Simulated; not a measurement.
Input and command of a plane-wave DFT calculation:

```yaml
crystal:
  lattice:
    - [6.3931260411, 0.0, 0.0]
    - [0.0, 5.20857103, 0.0]
    - [0.0, 0.0, 28.1261521936]
  atoms:
    - { symbol: Ga, position: [0.5, 0.0008110332, 0.3364768261] }
    - { symbol: Ga, position: [0.0, 0.0008110332, 0.3364768261] }
    - { symbol: "N", position: [0.5, 0.6241889668, 0.3364768261] }
    - { symbol: "N", position: [0.0, 0.6241889668, 0.3364768261] }
    - { symbol: Ga, position: [0.75, 0.5008110332, 0.3692850202] }
    - { symbol: Ga, position: [0.25, 0.5008110332, 0.3692850202] }
    - { symbol: "N", position: [0.75, 0.1241889668, 0.3692850202] }
    - { symbol: "N", position: [0.25, 0.1241889668, 0.3692850202] }
    - { symbol: Ga, position: [0.75, 0.0008110332, 0.4349014084] }
    - { symbol: Ga, position: [0.25, 0.0008110332, 0.4349014084] }
    - { symbol: "N", position: [0.75, 0.6241889668, 0.4349014084] }
    - { symbol: "N", position: [0.25, 0.6241889668, 0.4349014084] }
    - { symbol: Ga, position: [0.0001379332, 0.4996398576, 0.4678873936] }
    - { symbol: Ga, position: [0.4999195624, 0.5000363835, 0.468369898] }
    - { symbol: "N", position: [-1.29681e-05, 0.1236587486, 0.4681153865] }
    - { symbol: "N", position: [0.5000639739, 0.1233580656, 0.4684206308] }
    - { symbol: Ga, position: [-4.94047e-05, -0.0020869731, 0.5332841629] }
    - { symbol: Ga, position: [0.5002138564, -0.0015494462, 0.5337415772] }
    - { symbol: "N", position: [0.0003091882, 0.6240694224, 0.5329449501] }
    - { symbol: "N", position: [0.4999842393, 0.6238952926, 0.5341685145] }
    - { symbol: Ga, position: [0.2488967218, 0.5080903311, 0.5678933395] }
    - { symbol: Ga, position: [0.7523770843, 0.5064918869, 0.5672253847] }
    - { symbol: "N", position: [0.2494157757, 0.130382919, 0.5650740068] }
    - { symbol: "N", position: [0.7505525618, 0.1304118845, 0.5652317706] }
    - { symbol: H, position: [0.4999832021, 0.0968829571, 0.2832043179] }
    - { symbol: H, position: [2.19722e-05, 0.0968479081, 0.2832044381] }
    - { symbol: H, position: [0.5000006557, 0.5573235732, 0.3022353361] }
    - { symbol: H, position: [3.7988e-06, 0.5570570834, 0.3022518714] }
    - { symbol: O, position: [0.2478674067, 0.6468158689, 0.6281999424] }
    - { symbol: O, position: [0.7911542162, 0.6524878131, 0.62648943] }
    - { symbol: H, position: [0.1019461441, 0.6457480342, 0.6391549038] }
    - { symbol: H, position: [0.6782835457, 0.6131767164, 0.6484283704] }
    - { symbol: H, position: [0.2492129006, 0.0466527297, 0.5983144557] }
    - { symbol: H, position: [0.7526976328, 0.0526271285, 0.5989769709] }
basis:
  ecutwfc: 420
kpoints:
  mp_grid: { grid: [3, 3, 1] }
hamiltonian:
  xc: pbe
  dispersion: d3bj
scf:
  occupations: { method: gaussian, width: 0.05 }
output:
  forces: true
  eigenvalues: true
  write_density: true
  volumetric_format: npy
efield:
  axis: 3
  dipole_correction: true
  ramp_width: 0.04
```

```bash
dft run input.yaml --threads 4 --pin off --max-ram 10240MiB --backend cpu --events-out ev --progress --plain --runs-dir out
```

Processor: Arm Neoverse V2, 4 threads, on a host shared with other jobs.

Task: Estimate time, memory and problem size.

Result: About 27 s on 4 threads of Arm Neoverse V2, on a shared host, peak memory 2.8 GiB. It solves 152 bands at 5 k points (the mesh reduced by the symmetry that the task leaves, which can be less than the crystal's) with about 18341 plane waves, in 8 SCF iterations.
